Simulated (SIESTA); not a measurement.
The system is MnSe.

```xyz
2
Lattice="0.0000 2.7343 2.7343 2.7343 0.0000 2.7343 2.7343 2.7343 0.0000" Properties=species:S:1:pos:R:3 pbc="T T T"
Se    2.7343    2.7343    2.7343
Mn    0.0000    0.0000    0.0000
```

The cell is a database's computed one.

Base run:

```yaml
Program: SIESTA 5.4.2
Functional: LDA
Potentials_or_basis: PseudoDojo 0.4 standard (LDA files)
Basis: DZP (energy shift 0.003 Ry; two zetas on semicore shells)
Grid_cutoff: 800 Ry
Energy_shift: 0.003 Ry
k_mesh: 8 × 8 × 8
Occupations: fermi-dirac, width 0.05 eV
Spin: collinear spin, ferromagnetic start
Starting_moments: "[0.0, 4.0] μB"
```

Its results: band gap on the k mesh none (metal or under the smearing width); pressure -8.4 GPa; net moment 4.67 μB per cell; site moments Se +0.12; Mn +4.56 μB.

The run is repeated on the same cell with these changes: functional from LDA to PBEsol; potentials or basis from PseudoDojo 0.4 standard (LDA files) to PseudoDojo 0.4 standard (PBEsol files). What comes out?

Band gap on the k mesh none (metal or under the smearing width); pressure -5.3 GPa; net moment 4.74 μB per cell; site moments Se +0.08; Mn +4.66 μB.

Caveats: short orbitals over semicore shells can move pressures by several GPa; the basis of atomic orbitals isn't converged, which shifts pressures, moduli and gaps; a cell with one magnetic atom can't hold antiferromagnetic order, which such compounds often take; semilocal functionals often make such compounds metallic where correlation or magnetic order opens a gap, which also shifts bond lengths.

Wall times with 2 atoms in the input: PBEsol band structure, 53 s; LDA band structure, 58 s. They ran on one thread of Arm Neoverse V2. Launch command of the longer: `siesta MnSe.fdf > MnSe.out 2>&1`. The times give a sense of scale, and aren't a controlled comparison. The hosts were shared with other jobs, which can slow a run.
